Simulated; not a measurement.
# CdGa2Se4: the cell at several levels of theory, part 2 of 2

Plane waves. The steps go on from the part before.

**3. Relaxation with r2SCAN**

Start: the result of step 2.

Contents of input.yaml:

```yaml
crystal:
  lattice:
    - [-2.9340542839, 2.9340542839, 5.4893809313]
    - [2.9340542839, -2.9340542839, 5.4893809313]
    - [2.9340542839, 2.9340542839, -5.4893809313]
  atoms:
    - { symbol: Cd, position: [0.0, 0.0, 0.0] }
    - { symbol: Ga, position: [0.75, 0.25, 0.5] }
    - { symbol: Ga, position: [0.5, 0.5, 0.0] }
    - { symbol: Se, position: [0.3995093084, 0.4103151891, 0.5341415943] }
    - { symbol: Se, position: [0.5896848109, 0.1238264052, -0.0108058806] }
    - { symbol: Se, position: [0.8761735948, 0.8653677142, 0.4658584057] }
    - { symbol: Se, position: [0.1346322858, 0.6004906916, 1.0108058806] }
kpoints:
  mp_grid: { grid: [6, 6, 6] }
hamiltonian:
  xc: r2scan
scf:
  occupations: { method: fermi_dirac, width: 0.02 }
relax:
  f_tol: 0.005
  cell: {}
```

The run is started by

```console
dft run input.yaml --threads 1 --pin off --max-ram 29491MiB --backend cpu --events-out ev --progress --plain --runs-dir out
```

The log of the run:

```text
Engine: dft, x86_64-unknown-linux-gnu
Pseudopotentials: kind: paw
Pseudopotential: Cd, paw, valence charge 20, recommended cutoff 500 eV (meta_gga), Cd.paw
Pseudopotential: Ga, paw, valence charge 13, recommended cutoff 500 eV (meta_gga), Ga.paw
Pseudopotential: Se, paw, valence charge 16, recommended cutoff 500 eV (meta_gga), Se.paw
Functional definition: r2SCAN
  parameter k0 = 0.174
  parameter k1 = 0.065
  parameter a1 = 4.9479
  exchange = r2scan_x(k0 = k0, k1 = k1, a1 = a1)
  correlation = r2scan_c
Crystal: 7 atoms, lattice volume = 189.025 Å³
Basis set: ecut = 500 eV, 4821 PW (Γ), exchange–correlation on 216×216×216 points (64 copies of the dense FFT grid, shifted against one another)
Bands: 66, of which v1, the nominal top of the filled ones, is band 55 counted from 1 (54 counted from 0)
Symmetry: 4 space group operations
Space group: I-4 (ITA 82), of the structure as read, at distance tolerance 5.7e-5 Å
k-points: 36 of 216 (time reversal used)
Non-local potential: Cd, projectors of the file, l = 0: 3, l = 1: 2, l = 2: 2, l = 3: 1
Non-local potential: Ga, projectors of the file, l = 0: 2, l = 1: 2, l = 2: 3, l = 3: 1
Non-local potential: Se, projectors of the file, l = 0: 2, l = 1: 2, l = 2: 3, l = 3: 1
PAW form: soft (Blöchl's): semilocal exchange-correlation on the pseudo side does not see the compensation charge
PAW frozen core: Cd, regenerated for the run's functional (the file was generated under x = pbe(κ = 0.804, μ = 0.2195149727645171), c = pbe(β = 0.06672455060314922))
PAW frozen core: Ga, regenerated for the run's functional (the file was generated under x = pbe(κ = 0.804, μ = 0.2195149727645171), c = pbe(β = 0.06672455060314922))
PAW frozen core: Se, regenerated for the run's functional (the file was generated under x = pbe(κ = 0.804, μ = 0.2195149727645171), c = pbe(β = 0.06672455060314922))
PAW one-centre angular grid: Cd, 590 points (default); XC on 160 Gauss nodes
PAW one-centre angular grid: Ga, 590 points (default); XC on 160 Gauss nodes
PAW one-centre angular grid: Se, 590 points (default); XC on 160 Gauss nodes
Initial density: superposition of atomic densities (neutral atoms: chi_scale 0, normalization atom), corrected by the library's trained network
Initial wavefunctions: pseudopotential atomic-orbital guess
Functional: x = r2scan, c = r2scan; τ floored in thin density (d = 2e-4 eV/Å³)
SCF iter   1: F=—  HF=-37766.412195 eV  |F-HF|=—  |Δ(HF+E_count)|=         —  Δρ=6.64e-3  dr2=4.70e-2  dr2_τ=2.58e-2  ethr=1.77e-3  ⟨swp⟩=6.0  Hψ=8228  notcnv=0  defer=3
preconditioner: auto → Resta (q_TF=auto, 2.493 Å⁻¹)  ε∞=3.3  [insulator: Δε(μ)=1.803 eV  Ē_g=14.160 eV  σ=0.020 eV  W_gap=1.00  n_scr=60 (ndim 8)  ℏωp=21.3 eV  f_vac=0.144  D(μ)=0.00/eV (n_scr^D=0)  ε∞_Penn≈3.3]
SCF iter   2: F=—  HF=-37766.429988 eV  |F-HF|=—  |Δ(HF+E_count)|=   1.78e-2  Δρ=2.69e-3  dr2=1.07e-2  dr2_τ=6.27e-4  ethr=4.28e-5  ⟨swp⟩=3.9  Hψ=5042  notcnv=0  defer=164
SCF iter   3: F=—  HF=-37766.430803 eV  |F-HF|=—  |Δ(HF+E_count)|=   8.15e-4  Δρ=1.43e-3  dr2=2.16e-3  dr2_τ=9.08e-5  ethr=9.74e-6  ⟨swp⟩=2.0  Hψ=3560  notcnv=0  defer=92
automatic band count: iteration 3 solves 64 bands in place of 66: the levels show a gap, and the empty bands left out lie too high to hold charge; the band table lists the bands solved (type scf.n_extra_bands for more)
SCF iter   4: F=—  HF=-37766.430971 eV  |F-HF|=—  |Δ(HF+E_count)|=   1.68e-4  Δρ=2.47e-4  dr2=1.21e-4  dr2_τ=5.08e-6  ethr=1.96e-6  ⟨swp⟩=2.0  Hψ=3466  notcnv=0  defer=92
SCF iter   5: F=—  HF=-37766.431006 eV  |F-HF|=—  |Δ(HF+E_count)|=   3.47e-5  Δρ=1.05e-4  dr2=2.15e-5  dr2_τ=5.48e-7  ethr=1.10e-7  ⟨swp⟩=2.0  Hψ=4034  notcnv=0  defer=92
SCF iter   6: F=—  HF=-37766.430968 eV  |F-HF|=—  |Δ(HF+E_count)|=   3.83e-5  Δρ=2.19e-5  dr2=1.45e-6  dr2_τ=2.88e-8  ethr=1.96e-8  ⟨swp⟩=2.0  Hψ=2968  notcnv=0  defer=92
SCF iter   7: F=—  HF=-37766.430968 eV  |F-HF|=—  |Δ(HF+E_count)|=   7.62e-7  Δρ=1.08e-5  dr2=1.79e-7  dr2_τ=1.10e-8  ethr=1.32e-9  ⟨swp⟩=2.0  Hψ=3868  notcnv=0  defer=92
SCF iter   8: F=-37766.430968 eV  HF=-37766.430968 eV  |F-HF|=1.02e-8  |Δ(HF+E_count)|=   1.73e-8  Δρ=2.88e-6  dr2=1.60e-8  dr2_τ=3.48e-10  ethr=9.09e-11  ⟨swp⟩=4.0  Hψ=8235  notcnv=0
SCF 1 converged in 8 iterations: F = -37766.430968 eV  dr2 = 1.60e-8
relax step   1: F+E_penalty+E_count = -37766.43096843 eV  Δ(F+E_penalty+E_count) = +0.000e0 eV  max|allowed force component| = 1.976e-1 eV/Å  Δτ_max = 0.0000 Å  P = -2.022 GPa  Ω = 189.025 Å³  (8 SCF iters, dr2 threshold 1.00e-7 eV, accepted)
Crystal: 7 atoms, lattice volume = 181.016 Å³
Basis set: ecut = 500 eV, 4635 PW (Γ), exchange–correlation on 216×216×216 points (64 copies of the dense FFT grid, shifted against one another)
Initial density: handed on by an earlier stage of this run
Initial wavefunctions: those handed on with the density
iter 1 solved again at ethr=1.20e-5 eV; its pass at ethr=3.10e-3 eV (dr2=1.32e-2 eV) is discarded
SCF iter   1: F=—  HF=-37766.378512 eV  |F-HF|=—  |Δ(HF+E_count)|=         —  Δρ=1.88e-3  dr2=1.31e-2  dr2_τ=5.73e-2  ethr=1.20e-5  ⟨swp⟩=2.2  Hψ=10097  notcnv=0
automatic band count: iteration 1 solves 64 bands in place of 66: the levels show a gap, and the empty bands left out lie too high to hold charge; the band table lists the bands solved (type scf.n_extra_bands for more)
preconditioner: auto → Resta (q_TF=auto, 2.511 Å⁻¹)  ε∞=3.5  [insulator: Δε(μ)=1.901 eV  Ē_g=13.859 eV  σ=0.020 eV  W_gap=1.00  n_scr=60 (ndim 8)  ℏωp=21.7 eV  f_vac=0.123  D(μ)=0.00/eV (n_scr^D=0)  ε∞_Penn≈3.5]
SCF iter   2: F=—  HF=-37766.474022 eV  |F-HF|=—  |Δ(HF+E_count)|=   9.55e-2  Δρ=1.08e-3  dr2=2.52e-3  dr2_τ=1.11e-4  ethr=1.19e-5  ⟨swp⟩=3.1  Hψ=4930  notcnv=0
SCF iter   3: F=—  HF=-37766.473706 eV  |F-HF|=—  |Δ(HF+E_count)|=   3.16e-4  Δρ=6.28e-4  dr2=8.13e-4  dr2_τ=1.46e-5  ethr=2.30e-6  ⟨swp⟩=2.2  Hψ=3621  notcnv=0
SCF iter   4: F=—  HF=-37766.473709 eV  |F-HF|=—  |Δ(HF+E_count)|=   3.31e-6  Δρ=1.97e-4  dr2=5.73e-5  dr2_τ=2.17e-6  ethr=7.39e-7  ⟨swp⟩=2.0  Hψ=3420  notcnv=0
SCF iter   5: F=—  HF=-37766.473645 eV  |F-HF|=—  |Δ(HF+E_count)|=   6.36e-5  Δρ=8.02e-5  dr2=1.16e-5  dr2_τ=3.60e-7  ethr=5.21e-8  ⟨swp⟩=2.0  Hψ=3420  notcnv=0
SCF iter   6: F=—  HF=-37766.473648 eV  |F-HF|=—  |Δ(HF+E_count)|=   2.72e-6  Δρ=4.48e-5  dr2=2.51e-6  dr2_τ=6.19e-8  ethr=1.05e-8  ⟨swp⟩=2.0  Hψ=3420  notcnv=0
SCF iter   7: F=-37766.473648 eV  HF=-37766.473648 eV  |F-HF|=6.03e-8  |Δ(HF+E_count)|=   2.35e-8  Δρ=1.04e-5  dr2=1.84e-7  dr2_τ=3.83e-9  ethr=6.36e-10  ⟨swp⟩=4.0  Hψ=8388  notcnv=0
SCF 2 converged in 7 iterations: F = -37766.473648 eV  dr2 = 1.84e-7
relax step   2: F+E_penalty+E_count = -37766.47364804 eV  Δ(F+E_penalty+E_count) = -4.268e-2 eV  max|allowed force component| = 8.121e-2 eV/Å  Δτ_max = 0.0070 Å  P = +0.374 GPa  Ω = 181.016 Å³  energy of the carried Pulay correction = +1.461e-3 eV  (7 SCF iters, dr2 threshold 7.00e-7 eV, accepted)
Crystal: 7 atoms, lattice volume = 182.932 Å³
Basis set: ecut = 500 eV, 4667 PW (Γ), exchange–correlation on 216×216×216 points (64 copies of the dense FFT grid, shifted against one another)
iter 1 solved again at ethr=2.73e-6 eV; its pass at ethr=3.10e-3 eV (dr2=3.00e-3 eV) is discarded
SCF iter   1: F=—  HF=-37766.470209 eV  |F-HF|=—  |Δ(HF+E_count)|=         —  Δρ=1.20e-3  dr2=2.73e-3  dr2_τ=5.76e-3  ethr=2.73e-6  ⟨swp⟩=2.7  Hψ=9880  notcnv=0
automatic band count: iteration 1 solves 64 bands in place of 66: the levels show a gap, and the empty bands left out lie too high to hold charge; the band table lists the bands solved (type scf.n_extra_bands for more)
preconditioner: auto → Resta (q_TF=auto, 2.507 Å⁻¹)  ε∞=3.5  [insulator: Δε(μ)=1.967 eV  Ē_g=13.784 eV  σ=0.020 eV  W_gap=1.00  n_scr=60 (ndim 8)  ℏωp=21.6 eV  f_vac=0.139  D(μ)=0.00/eV (n_scr^D=0)  ε∞_Penn≈3.5]
SCF iter   2: F=—  HF=-37766.477679 eV  |F-HF|=—  |Δ(HF+E_count)|=   7.47e-3  Δρ=5.90e-4  dr2=4.52e-4  dr2_τ=1.28e-5  ethr=2.48e-6  ⟨swp⟩=2.1  Hψ=3480  notcnv=0
SCF iter   3: F=—  HF=-37766.477682 eV  |F-HF|=—  |Δ(HF+E_count)|=   2.70e-6  Δρ=2.15e-4  dr2=6.29e-5  dr2_τ=3.31e-6  ethr=4.11e-7  ⟨swp⟩=3.0  Hψ=4220  notcnv=0
SCF iter   4: F=—  HF=-37766.477650 eV  |F-HF|=—  |Δ(HF+E_count)|=   3.16e-5  Δρ=7.38e-5  dr2=9.08e-6  dr2_τ=1.92e-7  ethr=5.72e-8  ⟨swp⟩=2.0  Hψ=4140  notcnv=0
SCF iter   5: F=—  HF=-37766.477654 eV  |F-HF|=—  |Δ(HF+E_count)|=   3.95e-6  Δρ=2.61e-5  dr2=1.42e-6  dr2_τ=4.69e-8  ethr=8.25e-9  ⟨swp⟩=2.0  Hψ=3420  notcnv=0
SCF iter   6: F=-37766.477655 eV  HF=-37766.477655 eV  |F-HF|=3.25e-8  |Δ(HF+E_count)|=   2.56e-7  Δρ=1.08e-5  dr2=1.60e-7  dr2_τ=5.44e-9  ethr=3.75e-10  ⟨swp⟩=4.0  Hψ=8243  notcnv=0
SCF 3 converged in 6 iterations: F = -37766.477655 eV  dr2 = 1.60e-7
relax step   3: F+E_penalty+E_count = -37766.47765458 eV  Δ(F+E_penalty+E_count) = -4.007e-3 eV  max|allowed force component| = 9.262e-3 eV/Å  Δτ_max = 0.0163 Å  P = -0.018 GPa  Ω = 182.932 Å³  energy of the carried Pulay correction = +1.106e-3 eV  (6 SCF iters, dr2 threshold 4.12e-7 eV, accepted)
Crystal: 7 atoms, lattice volume = 182.777 Å³
iter 1 solved again at ethr=3.72e-8 eV; its pass at ethr=3.10e-3 eV (dr2=4.09e-5 eV) is discarded
SCF iter   1: F=—  HF=-37766.477724 eV  |F-HF|=—  |Δ(HF+E_count)|=         —  Δρ=1.44e-4  dr2=3.74e-5  dr2_τ=1.01e-4  ethr=3.72e-8  ⟨swp⟩=3.0  Hψ=9537  notcnv=0
automatic band count: iteration 1 solves 64 bands in place of 66: the levels show a gap, and the empty bands left out lie too high to hold charge; the band table lists the bands solved (type scf.n_extra_bands for more)
preconditioner: auto → Resta (q_TF=auto, 2.507 Å⁻¹)  ε∞=3.5  [insulator: Δε(μ)=1.949 eV  Ē_g=13.798 eV  σ=0.020 eV  W_gap=1.00  n_scr=60 (ndim 8)  ℏωp=21.6 eV  f_vac=0.136  D(μ)=0.00/eV (n_scr^D=0)  ε∞_Penn≈3.5]
SCF iter   2: F=—  HF=-37766.477859 eV  |F-HF|=—  |Δ(HF+E_count)|=   1.35e-4  Δρ=7.59e-5  dr2=7.20e-6  dr2_τ=1.45e-7  ethr=3.40e-8  ⟨swp⟩=2.0  Hψ=4284  notcnv=0
SCF iter   3: F=—  HF=-37766.477799 eV  |F-HF|=—  |Δ(HF+E_count)|=   5.94e-5  Δρ=2.59e-5  dr2=9.53e-7  dr2_τ=4.33e-8  ethr=6.54e-9  ⟨swp⟩=2.0  Hψ=3420  notcnv=0
SCF iter   4: F=—  HF=-37766.477800 eV  |F-HF|=—  |Δ(HF+E_count)|=   3.98e-7  Δρ=9.58e-6  dr2=1.37e-7  dr2_τ=2.95e-9  ethr=8.66e-10  ⟨swp⟩=3.0  Hψ=4206  notcnv=0
SCF iter   5: F=—  HF=-37766.477800 eV  |F-HF|=—  |Δ(HF+E_count)|=   6.14e-8  Δρ=3.40e-6  dr2=1.97e-8  dr2_τ=6.85e-10  ethr=1.24e-10  ⟨swp⟩=2.0  Hψ=3420  notcnv=0
SCF iter   6: F=-37766.477800 eV  HF=-37766.477800 eV  |F-HF|=1.05e-9  |Δ(HF+E_count)|=   1.30e-8  Δρ=1.11e-6  dr2=1.80e-9  dr2_τ=7.13e-11  ethr=1.38e-11  ⟨swp⟩=4.0  Hψ=8172  notcnv=0
SCF 4 converged in 6 iterations: F = -37766.477800 eV  dr2 = 1.80e-9
relax step   4: F+E_penalty+E_count = -37766.47779994 eV  Δ(F+E_penalty+E_count) = -1.454e-4 eV  max|allowed force component| = 7.193e-4 eV/Å  Δτ_max = 0.0017 Å  P = -0.003 GPa  Ω = 182.777 Å³  energy of the carried Pulay correction = +1.135e-3 eV  (6 SCF iters, dr2 threshold 1.52e-8 eV, accepted)
Basis set: ecut = 500 eV, 4667 PW (Γ), exchange–correlation on 200×200×200 points (64 copies of the dense FFT grid, shifted against one another)
Initial wavefunctions: pseudopotential atomic-orbital guess (no wavefunctions were taken with the density)
iter 1 solved again at ethr=1.22e-7 eV; its pass at ethr=3.10e-3 eV (dr2=1.35e-4 eV) is discarded
SCF iter   1: F=—  HF=-37766.476830 eV  |F-HF|=—  |Δ(HF+E_count)|=         —  Δρ=3.87e-5  dr2=6.47e-7  dr2_τ=2.58e-6  ethr=1.22e-7  ⟨swp⟩=3.0  Hψ=14678  notcnv=0
preconditioner: auto → Resta (q_TF=auto, 2.507 Å⁻¹)  ε∞=3.3  [insulator: Δε(μ)=1.951 eV  Ē_g=14.263 eV  σ=0.020 eV  W_gap=1.00  n_scr=60 (ndim 8)  ℏωp=21.6 eV  f_vac=0.136  D(μ)=0.00/eV (n_scr^D=0)  ε∞_Penn≈3.3]
SCF iter   2: F=—  HF=-37766.476775 eV  |F-HF|=—  |Δ(HF+E_count)|=   5.49e-5  Δρ=2.45e-5  dr2=3.88e-7  dr2_τ=6.16e-8  ethr=5.88e-10  ⟨swp⟩=2.0  Hψ=3923  notcnv=0
SCF iter   3: F=—  HF=-37766.476775 eV  |F-HF|=—  |Δ(HF+E_count)|=   1.67e-7  Δρ=3.98e-6  dr2=1.31e-8  dr2_τ=3.84e-9  ethr=3.53e-10  ⟨swp⟩=2.0  Hψ=3406  notcnv=0
SCF iter   4: F=—  HF=-37766.476775 eV  |F-HF|=—  |Δ(HF+E_count)|=   2.83e-8  Δρ=1.19e-6  dr2=1.91e-9  dr2_τ=4.54e-11  ethr=1.19e-11  ⟨swp⟩=2.0  Hψ=3561  notcnv=0
SCF iter   5: F=—  HF=-37766.476775 eV  |F-HF|=—  |Δ(HF+E_count)|=  6.55e-10  Δρ=3.71e-7  dr2=8.21e-11  dr2_τ=1.07e-11  ethr=1.74e-12  ⟨swp⟩=2.0  Hψ=3492  notcnv=0
SCF iter   6: F=-37766.476775 eV  HF=-37766.476775 eV  |F-HF|=1.46e-11  |Δ(HF+E_count)|=  1.09e-10  Δρ=1.49e-7  dr2=1.91e-11  dr2_τ=1.46e-12  ethr=1.00e-12  ⟨swp⟩=4.0  Hψ=8331  notcnv=0
SCF 5 converged in 6 iterations: F = -37766.476775 eV  dr2 = 1.91e-11
relax step   5: F+E_penalty+E_count = -37766.47677477 eV  Δ(F+E_penalty+E_count) = +1.025e-3 eV  max|allowed force component| = 6.992e-4 eV/Å  Δτ_max = 0.0000 Å  P = -0.008 GPa  Ω = 182.777 Å³  stress off target by 3.84e-2 GPa  SCF on the basis re-selected at this cell (its energy is not comparable with the rows above)  (6 SCF iters)
basis re-selected at this cell: Δ(F+E_penalty+E_count) = +1.025e-3 eV, ΔP = -0.005 GPa vs the last step (what re-selecting the basis moved, of the pressure what is left beyond the Pulay correction that the steps carried, after the strain that the cell walked since its last selection, with what the two solves' SCF thresholds leave and, on support functions, any second-order correction that the steps lacked; it is no measure of the basis error at this ecutwfc). The dense FFT grid was sized anew with the basis: this SCF ran on 50×50×50 points, the steps before it on 54×54×54, so part of this shift can come from that change (see relax.cell in the input reference). This SCF's stress stands 3.84e-2 GPa from its target on what of the cell is left free (relax.cell.stress_tol is 5.00e-2 GPa) and its largest allowed force component is 6.99e-4 eV/Å (relax.f_tol is 5.00e-3 eV/Å): within both
SCF converged after 6 iterations
Free energy (F): -37766.476775 eV
Harris-Foulkes:  -37766.476775 eV  (|F-HF|=1.46e-11)
Internal energy: -37766.476775 eV  (E = F + TS)
E sigma→0 (E₀):  -37766.476775 eV
Fermi energy:    7.183059 eV
--- Per-component energies (eV) ---
  E_band       = -2340.302365
  E_kinetic    = 1209.256747
  E_local      = -18463.401866  (includes V_loc(G=0)·N_el)
  E_nonlocal   = -1489.407285
  E_hartree    = 8867.885985
  E_xc         = -684.853727
  E_vxc        = -785.908593  (∫ρ·V_xc dr)
  E_paw        = -15818.134979  (= ΣΔE_a)
  E_vpaw       = -590.850256  (= ΣTr[D̂ρ^β])
  E_aug_tail   = -0.000900  (compensation charges beyond the density's cutoff)
  E_vtau       = 44.237992  (kinetic-family band-sum trace: ∫τ·v_τ [+ j·A + Jᵃ·Aᵃ] dr)
  E_ewald      = -11378.890759
  E_core_change = -8.929991  (= ΣΔE_core)
  E_smearing   = -0.000000  (= −TS)
  E_closure    = -0.000000  (closes the sum)
  Σ components = -37766.476775   (vs F -37766.476775, Δ=0.00e0)
--- Forces (eV/Å), atoms counted from 1 ---
  atom   1  Cd     0.00000000    -0.00000000     0.00000000
  atom   2  Ga    -0.00000000    -0.00000000     0.00000000
  atom   3  Ga     0.00000000     0.00000000     0.00000000
  atom   4  Se    -0.00069922     0.00027546     0.00000576
  atom   5  Se     0.00027546     0.00069922    -0.00000576
  atom   6  Se     0.00069922    -0.00027546     0.00000576
  atom   7  Se    -0.00027546    -0.00069922    -0.00000576
  max |Σ_I F_I| component: 1.26e-17 eV/Å
--- Stress (GPa, compression-positive) ---
        0.006549      -0.000000      -0.000000
        0.000000       0.006549      -0.000000
       -0.000000      -0.000000      -0.038363
  P = ⅓ Tr σ = -0.0084 GPa (-0.084 kbar)
--- Relaxed structure (4 steps of the walk, 4 accepted, 1 SCFs on fresh bases) ---
  F+E_penalty+E_count = -37766.47677477 eV   max|allowed force component| = 6.992e-4 eV/Å   (the final SCF, on the basis selected at the relaxed cell)
  cell:  # Å, volume = 182.7766 Å³
    - [-2.904914078748134, 2.904914078748134, 5.414945151877344]
    - [2.904914078748134, -2.904914078748134, 5.414945151877344]
    - [2.904914078748134, 2.904914078748134, -5.414945151877344]
  atoms:
    - { symbol: Cd, position: [-2.3907404110120543e-17, 1.8352086816274645e-17, 4.289112703574558e-21] }
    - { symbol: Ga, position: [0.75, 0.25, 0.5] }
    - { symbol: Ga, position: [0.5, 0.5, 1.9458797942465337e-19] }
    - { symbol: Se, position: [0.40084645062589463, 0.4096331014322281, 0.5353775212641196] }
    - { symbol: Se, position: [0.5903668985677719, 0.1257444198318915, -0.008786650806333451] }
    - { symbol: Se, position: [0.8742555801681087, 0.8654689293617751, 0.4646224787358805] }
    - { symbol: Se, position: [0.1345310706382248, 0.5991535493741051, 1.0087866508063332] }
```

Wall time 4.3 min (1 thread of AMD EPYC 7R13 (Zen 3), shared host); peak memory 1.4 GiB.

Step by step:

```
step  energy change (meV/atom)  largest force (eV/Å)  pressure (GPa)  volume (Å³/atom)
   1                       0.0                0.1976           -2.02            27.004
   2                      -6.1                0.0812            0.37            25.859
   3                      -6.7                0.0093           -0.02            26.133
   4                      -6.7                0.0007            0.00            26.111
   5                      -6.5                0.0007           -0.01            26.111
```

Step 5 solves the same cell on a plane-wave basis chosen anew, so the energy can jump there without a move.

The table lists every geometry solved, with passes on a fresh basis, whose energies don't compare exactly with the rows above.

|  | before | after | change |
| --- | --- | --- | --- |
| a (Å) | 5.868 | 5.810 | -0.99 % |
| c (Å) | 10.979 | 10.830 | -1.36 % |
| volume (Å³/atom) | 27.004 | 26.111 | -3.31 % |
| shortest distance (Å) | 2.455 | 2.422 | -1.38 % |
| space group | I-4 | I-4 | same |

**4. The cells side by side**

The summary covers parts 1 to 2.

```
 level  a (Å)   c (Å)  volume (Å³/atom)  space group  SCF geometries
   PBE  5.868  10.979            27.004          I-4               6
r2SCAN  5.810  10.830            26.111          I-4               5
```

In words: From the start to the first minimum the volume moved by +6.8 %. The volume runs from r2SCAN (least) to PBE (most), a spread of 3.4 %, or 1.1 % in length if all axes shared it alike.
